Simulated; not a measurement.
## CsCl: elastic constants from stress and strain

```xyz
2
Lattice="0.0000 3.5100 3.5100 3.5100 0.0000 3.5100 3.5100 3.5100 0.0000" Properties=species:S:1:pos:R:3 pbc="T T T"
Cs    0.0000    0.0000    0.0000
Cl    3.5100    3.5100    3.5100
```

Atom numbers follow the list: Cs1, Cl2.

Conventional cell: a = 7.020 Å, b = 7.020 Å, c = 7.020 Å, α = 90.00°, β = 90.00°, γ = 90.00°. Cs (atom 1) is surrounded by 6 Cl at 3.51 Å. Around Cl (atom 2) lie 6 Cs at 3.51 Å.

The cell is COD entry 9008620, as deposited and not checked against the literature; nothing was relaxed.

Spin–orbit coupling is left out, though it moves levels of the heavy atoms by tenths of an eV or more.

Method: DFT, PBE, all-electron LAPW, scalar-relativistic.

The runs use a Γ-centred 6×6×6 k mesh, Fermi–Dirac smearing of 0.02 eV, basis error target 0.5 meV/atom, no spin polarisation.

The unstrained cell is at 0.32 GPa. Large strains and very small stresses are left out. Each strain is applied once, with fractional coordinates held (clamped ions), and σ below is the change of stress, positive in tension. One finite strain gives stress–strain coefficients at this pressure with an error of the order of the strain times third-order constants, a few per cent for each per cent of strain.

(1) Estimate the stiffness probed by this change, and the stress that it gives: z strained by -2 % at fixed volume.

(2) Scaling the volume by 0.9750 and 1.0250 gives 0.69 GPa and 0.00 GPa. Combine this with the best C11 − C12 to estimate C11 and C12.

Results:

(1) σzz − σxx = -0.81 GPa and εzz − εxx = -0.0302, so C11 − C12 = (σzz − σxx)/(εzz − εxx) = 27 GPa.

(2) B = −ΔP/Δln V = 13.9 GPa = (C11 + 2 C12)/3; with C11 − C12 = 27.0 GPa, C11 = B + (2/3)(C11 − C12) = 32 GPa and C12 = B − (C11 − C12)/3 = 5 GPa.

Cost: 4 timed runs behind this (inputs of 2 atoms) needed 2.9 to 6.1 s of wall time each, on one thread (processor not recorded). The program was a development build.
